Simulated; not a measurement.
Crystal: NaNiO2.

```xyz
4
Lattice="2.6650 -1.4300 0.0000 2.6650 1.4300 0.0000 -1.9577 0.0000 5.2360" Properties=species:S:1:pos:R:3 pbc="T T T"
Ni    0.0000    0.0000    0.0000
Na    1.6862    0.0000    2.6180
O     3.4469    0.0000    1.0734
O    -0.0746    0.0000    4.1626
```

- Program: an electronic-structure code
- Task: relaxation of cell and atoms
- Functional: revPBE
- Potentials or basis: built-in PAW
- Cutoff: 420 eV (not typed: the program's choice for these potentials)
- k mesh: 11 × 11 × 5
- Occupations: fermi-dirac, width 0.05 eV
- Spin: collinear spin, ferromagnetic start
- Starting moments: [1.0, 0.0, 0.0, 0.0] μB

At the start: volume 9.98 Å³/atom.

**Question.** How do energy, volume and symmetry change on relaxing?

**Answer.** It ends after 11 steps and the volume is 10.60 Å³/atom (+6.3 %); space group C2/m (No. 12, to 0.05 Å); moment 1.00 μB per cell.

The path:
| step | energy change (eV) | largest force (eV/Å) | volume (Å³) |
| --- | --- | --- | --- |
| 1 | 0.0000 | 0.8533 | 39.91 |
| 2 | -0.0583 | 0.4167 | 40.87 |
| 3 | -0.0770 | 0.1074 | 41.87 |
| 4 | -0.0807 | 0.0720 | 42.08 |
| 5 | -0.0831 | 0.0186 | 42.14 |
| 6 | -0.0832 | 0.0078 | 42.15 |
| 7 | -0.0832 | 0.0004 | 42.16 |
| 8 | -0.0949 | 0.0014 | 42.16 |
| 9 | -0.0947 | 0.0013 | 42.36 |
| 10 | -0.0945 | 0.0022 | 42.42 |
| 11 | -0.0954 | 0.0022 | 42.42 |

Final structure:
```cif
data_structure
_symmetry_space_group_name_H-M 'P 1'
_symmetry_Int_Tables_number 1
_cell_length_a 3.1313
_cell_length_b 3.1313
_cell_length_c 5.7047
_cell_angle_alpha 109.093
_cell_angle_beta 109.093
_cell_angle_gamma 54.651
_cell_volume 42.42
loop_
_atom_site_label
_atom_site_type_symbol
_atom_site_fract_x
_atom_site_fract_y
_atom_site_fract_z
_atom_site_occupancy
Ni1 Ni 0.00000 0.00000 0.00000 1
Na1 Na 0.50000 0.50000 0.50000 1
O1 O 0.70763 0.70763 0.19431 1
O2 O 0.29237 0.29237 0.80569 1
```

Caveat: the plane-wave basis is chosen anew once the cell has moved, so the energies of steps on either side of that aren't comparable; the pressure holds a Pulay correction of +0.6 GPa for the finite cutoff; a cell with one magnetic atom can't hold antiferromagnetic order, which such compounds often take; the PAW data sets come from PBE, with cores solved anew for the run's functional, which leaves a small shift of forces and pressure.

Run time: the revPBE cell relaxation behind this (4 atoms in its input) took 41 s (wall time) on 2 threads of AMD EPYC 9R45 (Zen 5), with a peak memory of 0.6 GiB. Launch command: `dft run input.yaml --threads 2 --pin off --max-ram 5632MiB --backend cpu --events-out ev --progress --plain --runs-dir out`. The host was shared, so the time is rough. The program was a development build.
